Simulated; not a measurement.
SCF questions for V2O3

We look at V2O3: a measured crystal structure (space group R-3c), with 10 atoms per cell. Sizeable forces remain on the atoms, so the positions aren't those of the computed minimum. Source: COD entry 9014898, which need not be the ambient phase.

```
V O
1.0
     2.45995    1.42025    4.65957
    -2.45995    1.42025    4.65957
     0.00000   -2.84051    4.65957
V O
4 6
Cartesian
  0.0000 0.0000 11.8078
  0.0000 0.0000 9.1602
  0.0000 0.0000 2.1709
  0.0000 0.0000 4.8185
  -0.9176 -1.4203 5.8245
  1.6888 -0.0845 5.8245
  -0.7712 1.5048 5.8245
  0.9176 1.4203 8.1542
  -1.6888 0.0845 8.1542
  0.7712 -1.5048 8.1542
```

Site labels below count the atoms in this order, from 1.

All numbers below come from a development build ahead of 0.2.0, DFT, PBE, PAW, plane waves, scalar-relativistic.

* Plane-wave cutoff: 420 eV
* k-point mesh: 4×4×4 (Γ-centred)
* Occupations: Fermi–Dirac smearing, 0.1 eV
* Valence electrons: 88
* Spin: collinear, starting moments V1 2.00, V2 2.00, V3 2.00, V4 2.00 μB

The total moment includes the space between the atomic spheres.

The starting density is a sum of atomic densities. β is the mixing step of the charge; the magnetisation has a step of its own, which the program sets unless it is named.

A semilocal functional without U tends to delocalise d and f electrons, and can give a metal where the real compound is an insulator. Only one magnetic start was run, with no search, so the state need not be the lowest.

Default run: converged in 16 iterations, ferromagnetic, site moments V1 0.93, V2 0.93, V3 0.93, V4 0.93 μB, total 4.91 μB per cell, no gap on the k-mesh. The search for lower states is off, and runs that name a mixer don't switch to direct minimisation.

**Question.** Change to cutoff 30 eV (limit 50 iterations). Does it converge, and to what?

**Answer.** Input refused. inconsistent input (basis.ecutwfc, kpoints): the smallest per-k basis holds n_pw = 34 plane waves (k-point 3, counted from 0 among those solved) but the deck needs at least 48 band(s) per channel, and no run solves more bands than the smallest per-k basis has plane waves [...]

**Question.** Outcome with density-residual threshold 1e-4 eV?

**Answer.** Converged in 15 iterations: the same free energy, the program's other tests kept it going past the loose threshold.

**Question.** Change to Broyden, β 0.5, preconditioner Kerker scaled by the density of states (limit 50 iterations). Does it converge, and to what?

**Answer.** Converged in 22 iterations: the same free energy.

**Question.** Change to Broyden, β 0.1, history 2, no preconditioner (limit 50 iterations). Does it converge, and to what?

**Answer.** Converged in 40 iterations: the same free energy.

**Question.** Rank these settings by the iterations they needed, fewest first.
A. default SCF settings
B. Broyden, β 0.9, history 8, no preconditioner
C. Broyden, β 0.5, preconditioner Kerker scaled by the density of states
D. Broyden, β 0.1, history 2, no preconditioner

**Answer.** B (13), A (16), C (22), D (40).

Command:
```sh
dft run input.yaml --threads 2 --pin off --max-ram 5120MiB --backend cpu --events-out ev --progress --plain --runs-dir out
```

Machine: 2 threads of Intel(R) Xeon(R) Platinum 8488C (Sapphire Rapids), on a shared host.

**Question.** About how long does the default run take there, and how much memory does it need?

**Answer.** 11 s, 0.53 GiB (16 iterations, 13 k-points after symmetry).
